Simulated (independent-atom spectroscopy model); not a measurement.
## HfMo₂O₈: neutron scattering length density

Material: HfMo₂O₈, density 5.581 g/cm³ (from a DFT-relaxed cell). Calculated from tabulated bound coherent scattering lengths (real part) and cross sections, with absorption scaled as 1/v; nuclear scattering only. The compound holds a resonant absorber, so the scattering length and the 1/v rule are uncertain.

Input settings:

```yaml
task: "neutron"
elements: ["Hf", "Mo", "O"]
counts: [1, 2, 8]
density: 5.581   # g/cm^3
wavelength: 1.798   # A
hydrogen: "none present"
```

Wavelength 1.798 Å.

```
Scattering length density                                : 4.56 × 10⁻⁶ Å⁻²
Critical q                                               : 0.0151 Å⁻¹
Absorption coefficient                                   : 0.735 cm⁻¹
Incoherent coefficient                                   : 0.0181 cm⁻¹
N × coherent cross section (no crystal structure)        : 0.356 cm⁻¹
1/e length, absorption and incoherent                    : 13.3 mm
X-ray scattering length density at Cu Kα (rₑNΣf₁, Henke) : 40.7 × 10⁻⁶ Å⁻²
```
